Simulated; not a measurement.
**CoPd under changes of volume**

One of the cells (13.473 Å³/atom); the others are scaled copies at fixed shape and fractional positions:

```
Pd Co
1.0
     1.34593    0.77707    4.29392
    -1.34593    0.77707    4.29392
     0.00000   -1.55415    4.29392
Pd Co
1 1
Cartesian
  0.0000 0.0000 6.4409
  0.0000 0.0000 0.0000
```

The cell comes from a database or a generator and needn't be the stable form of this composition.

```yaml
Program: an electronic-structure code
Functional: LDA
Potentials_or_basis: all-electron LAPW, scalar-relativistic
Cutoff: 280 eV (chosen from the basis error)
Basis_error_allowed: 0.001 eV/atom
k_mesh: 11 × 11 × 11
Occupations: fermi-dirac, width 0.05 eV
Spin: collinear spin, ferromagnetic start
Starting_moments: "[0.0, 2.0] μB"
```

| volume (Å³/atom) | energy over the lowest point (meV/atom) | pressure (GPa) | moment (μB per cell) |
| --- | --- | --- | --- |
| 12.665 | 0.00 | -5.2 | 2.14 |
| 12.934 | 12.43 | -9.4 | 2.15 |
| 13.203 | ? | ? | ? |
| 13.473 | 56.22 | -16.3 | 2.17 |
| 13.742 | 86.07 | -19.1 | 2.17 |
| 14.012 | 120.36 | -21.5 | 2.18 |
| 14.281 | 158.50 | -23.6 | 2.18 |

Q: What does the run at 13.203 Å³/atom give?

A: Energy over the lowest point 31.43 meV/atom; pressure -13.0 GPa; moment 2.16 μB per cell.

Worked out: A Birch-Murnaghan fit of order 3 (a polynomial in V^(-2/3)) to the other rows has its minimum at 12.37 Å³/atom, just outside them, with B0 = V·E''(V) = 235 GPa and B' = 4.9 at fixed shape and positions, which overstates the stiffness. It gives 31.41 meV/atom at 13.203 Å³/atom, against the run's 31.43, and -dE/dV = -13.1 GPa, against -13.0. A straight line through the other rows of the moment, of slope 0.0256 μB per Å³/atom, gives 2.16 μB, against the run's 2.16.

Energies are extrapolated to zero smearing.

Time and hardware: 7 timed runs behind this (LDA single point; inputs of 2 atoms) took 2 to 2.4 min of wall time each (median 2.2 min), on 2 threads of AMD EPYC 7R43 (Zen 3). Launch command: `dft run input.yaml --threads 2 --pin off --max-ram 6144MiB --backend cpu --events-out ev --progress --plain --runs-dir out`. The hosts were shared, so the times are rough. The program was a development build.
